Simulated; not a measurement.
AgBr: one input, then a changed one

The cell is COD entry 9011682, as deposited and not checked against the literature; nothing was relaxed.

First run: DFT, PBE, PAW with the program's default frozen-core files, scalar-relativistic.

Command: `dft run input.yaml --threads 1 --pin off --max-ram 2048MiB --backend cpu --events-out ev --progress --plain --runs-dir out` The run took 1.4 s on 1 thread of AMD EPYC 9R45 96-Core Processor (Zen 5), on a shared host, peak memory 0.43 GiB.

```yaml
crystal:
  lattice:
    - [0.0, 2.88605, 2.88605]
    - [2.88605, 0.0, 2.88605]
    - [2.88605, 2.88605, 0.0]
  atoms:
    - { symbol: Ag, position: [0.5, 0.5, 0.5] }
    - { symbol: Br, position: [0.0, 0.0, 0.0] }
kpoints:
  mp_grid: { grid: [7, 7, 7] }
scf:
  occupations: { method: fermi_dirac, width: 0.02 }
hamiltonian:
  xc: pbe
  pseudopotentials: { kind: paw }
output:
  forces: true
  stress: true
  eigenvalues: true
  efg: { contact_densities: true }
basis:
  ecutwfc: 600
```

Result: converged; pressure 1.52 GPa; gap on the k mesh 0.75 eV (the mesh can miss the band edges); 6 SCF iterations.

The input is then changed:

```diff
@@ -12,5 +12,5 @@
   occupations: { method: fermi_dirac, width: 0.02 }
 hamiltonian:
-  xc: pbe
+  xc: revpbe
   pseudopotentials: { kind: paw }
 output:
@@ -19,4 +19,8 @@
   eigenvalues: true
   efg: { contact_densities: true }
+  write_density: true
+  write_potential: true
+  elf: true
+  volumetric_format: npy
 basis:
   ecutwfc: 600
```

What does the second run give?

It converged; pressure 3.52 GPa; gap on the k mesh 0.87 eV (the mesh can miss the band edges); 6 SCF iterations.
